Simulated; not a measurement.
This script for a convergence test of the plane-wave cutoff of CuI, space group P-3m1 with the DFT code, driven from Python holds a mistake.

Input file `cui.xyz`:
```text
4
Lattice="4.12861794 0.0 0.0 -2.06430897 3.57548801 0.0 0.0 0.0 7.47810604" Properties=species:S:1:pos:R:3 pbc="T T T"
Cu    2.06430899    1.19182933    4.41172691
Cu   -0.00000002    2.38365869    3.06637914
I    -0.00000002    2.38365869    5.64408745
I     2.06430899    1.19182933    1.83401859
```

Script `ecut_cui.py`:
```python
# -*- coding: utf-8 -*-
'''Convergence of CuI with the plane-wave cutoff.'''

import dft as az


def main():
    cell = az.Crystal.from_extxyz('cui.xyz')

    calc = cell.calculation()
    calc = calc.functional('r2SCAN')
    calc = calc.kpoints(spacing=0.4, center='monkhorst-pack')
    calc = calc.occupations(az.OccupationsMethod.FIXED)
    calc = calc.band_table()

    rows = []
    for value in [300, 375, 450, 525, 600, 675]:
        summary = calc.basis(value).run(threads=1, pin='off').report
        rows.append((value, summary['free_energy_ev'] / len(summary['lattice']['sites']), summary['n_iterations'], summary['gap_by_band_count_ev'], summary['n_pw']))

    print(' cutoff (eV)   F/atom (eV)    iterations  gap by band count (eV)   plane waves')
    for row in rows:
        print(f'{str(row[0]):>12s}  {row[1]:12.5f}  {row[2]:12d}  {row[3]:22.3f}  {row[4]:12d}')

    # differences from the last row
    for row in rows[:-1]:
        shift = 1000 * (row[1] - rows[-1][1])
        print(f'{row[0]}: {shift:+.2f} meV/atom' + ('  (within 2 meV)' if abs(shift) < 2 else ''))


if __name__ == '__main__':
    main()
```

```console
$ python ecut_cui.py
Traceback (most recent call last):
  File "ecut_cui.py", line 32, in <module>
    main()
    ~~~~^^
  File "ecut_cui.py", line 18, in main
    summary = calc.basis(value).run(threads=1, pin='off').report
              ~~~~~~~~~~~~~~~~~~~~~^^^^^^^^^^^^^^^^^^^^^^
  ...
dft.errors.InputError: .kpoints: center="monkhorst-pack" beside spacing= or density=, whose divisions the engine derives: the centring is half a step where a division is even and none where it is odd, and no deck key says so. Give the divisions (mesh= or length=), or center="gamma", with shift=0.5 for a mesh half a step off Γ  [kpoints.mp_grid.shift]
$ echo $?
1
```
(Library frames cut from the traceback.)

Find the fault and give the corrected script.

The fault: a Monkhorst-Pack centre can't go with a spacing. The correction:

```diff
--- before
+++ after
@@ -11,3 +11,3 @@
     calc = calc.functional('r2SCAN')
-    calc = calc.kpoints(spacing=0.4, center='monkhorst-pack')
+    calc = calc.kpoints(6, 6, 4)
     calc = calc.occupations(az.OccupationsMethod.FIXED)
```

With that change:

Output of `python ecut_cui.py`:
```text
DeckWarning: basis.ecutwfc = 300 eV is below the records' recommended 500 eV, and the density's cutoff is lower with it unless basis.ecutrho_ratio is high enough to keep the records' density cutoff: compare with a run at a higher cutoff
DeckWarning: basis.ecutwfc = 375 eV is below the records' recommended 500 eV, and the density's cutoff is lower with it unless basis.ecutrho_ratio is high enough to keep the records' density cutoff: compare with a run at a higher cutoff
DeckWarning: basis.ecutwfc = 450 eV is below the records' recommended 500 eV, and the density's cutoff is lower with it unless basis.ecutrho_ratio is high enough to keep the records' density cutoff: compare with a run at a higher cutoff
 cutoff (eV)   F/atom (eV)    iterations  gap by band count (eV)   plane waves
         300   -7079.67967             8                   2.176          1287
         375   -7079.82579             8                   2.138          1859
         450   -7079.82882             8                   2.139          2383
         525   -7079.83122             8                   2.140          2997
         600   -7079.83176             8                   2.140          3659
         675   -7079.83200             8                   2.140          4357
300: +152.33 meV/atom
375: +6.20 meV/atom
450: +3.17 meV/atom
525: +0.77 meV/atom  (within 2 meV)
600: +0.24 meV/atom  (within 2 meV)
```
(Warnings from the package without file and line.)

No spin polarisation was allowed. Semilocal gaps usually lie well under measured ones. Without a Hubbard U or exact exchange, semilocal functionals often make such 3d compounds metallic or too weakly gapped. This cell is a computed structure, which may not be the phase found in nature. Levels are Kohn-Sham eigenvalues on this mesh, without spin-orbit coupling. Shifts are counted from the last row, which is itself no proven limit. It ran for 72 s on 1 thread of Arm Neoverse V2, with other jobs on the host, peak memory 0.74 GiB.
